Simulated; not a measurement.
# Ge: one contact scaled

The task here is to estimate one member of a computed series from the others.

Program: an electronic-structure code. Level of theory: DFT r²SCAN, with the methods named in each step. These are calculated values, not measurements.

5 further runs of the same task are left out: 5 for a broken database entry.

## The starting structure

Symmetry: Fd-3m, No. 227, cubic system. The conventional cell has a = 5.658 Å, b = 5.658 Å, c = 5.658 Å, α = 90.00°, β = 90.00°, γ = 90.00°. Ge (site symmetry -43m) has 4 Ge at 2.45 Å as nearest neighbours.

Coordinates:

```cif
data_structure
_symmetry_space_group_name_H-M 'P 1'
_symmetry_Int_Tables_number 1
_cell_length_a 4.0007
_cell_length_b 4.0007
_cell_length_c 4.0007
_cell_angle_alpha 60.000
_cell_angle_beta 60.000
_cell_angle_gamma 60.000
_cell_volume 45.28
loop_
_atom_site_label
_atom_site_type_symbol
_atom_site_fract_x
_atom_site_fract_y
_atom_site_fract_z
_atom_site_occupancy
Ge1 Ge 0.00000 0.00000 0.00000 1
Ge2 Ge 0.25000 0.25000 0.25000 1
```

Atoms are numbered in the order of the input: Ge1, Ge2.

The first run:

input.yaml

```yaml
crystal:
  lattice:
    - [0.0, 2.82891, 2.82891]
    - [2.82891, 0.0, 2.82891]
    - [2.82891, 2.82891, 0.0]
  atoms:
    - { symbol: Ge, position: [0.0, 0.0, 0.0] }
    - { symbol: Ge, position: [0.25, 0.25, 0.25] }
kpoints:
  mp_grid: { grid: [9, 9, 9] }
scf:
  occupations: { method: fermi_dirac, width: 0.05 }
hamiltonian:
  xc: r2scan
  pseudopotentials: { kind: all_electron, lapw: { basis_error: 0.001 } }
output:
  forces: true
  stress: true
  eigenvalues: true
  populations: true
```

On the command line:

```console
$ dft run input.yaml --threads 1 --pin off --max-ram 2048MiB --backend cpu --events-out ev --progress --plain --runs-dir out
```

Steps of the session up to this table: The bond as given, LAPW; Shortest bond scaled by 1, crystal datasets; Shortest bond scaled by 0.94, LAPW; Shortest bond scaled by 0.82, LAPW; Shortest bond scaled by 0.7, LAPW.

One table of the session follows, with a row left open; its other results are not shown here.

| method | length (Å) | F from the given length (eV/cell) | force along the bond (eV/Å) | pressure (GPa) | largest force (eV/Å) |
| --- | --- | --- | --- | --- | --- |
| LAPW | 1.715 | 6.439 | 26.115 | 42.44 | 26.115 |
| LAPW | 2.009 | 1.678 | 9.118 | 11.26 | 9.118 |
| LAPW | 2.303 | 0.147 | 2.114 | 1.54 | 2.114 |
| LAPW | 2.450 | 0.000 | 0.000 | 0.69 | 0.000 |
| PAW | 1.715 | 6.424 | 25.934 | 42.11 | 25.934 |
| PAW | 2.009 | 1.678 | 9.136 | 11.32 | 9.136 |
| PAW | 2.303 | 0.146 | 2.110 | 1.48 | 2.110 |
| PAW | 2.450 | ? | ? | ? | ? |
| crystal datasets | 2.450 | – | 0.000 | 0.70 | 0.000 |

Q: Estimate the row for PAW, 2.450 from the others.

**Answer.** F from the given length (eV/cell): 0.000; force along the bond (eV/Å): 0.000; pressure (GPa): 0.63; largest force (eV/Å): 0.000.

Limits of these values: Warnings in the runs' records: crystal datasets made.

Timing: 9 timed runs behind this (inputs of 2 atoms) took 4.6 to 85 s of wall time each (median 9.8 s), on one thread of Arm Neoverse V2. The hosts were shared, and the program was a development build.
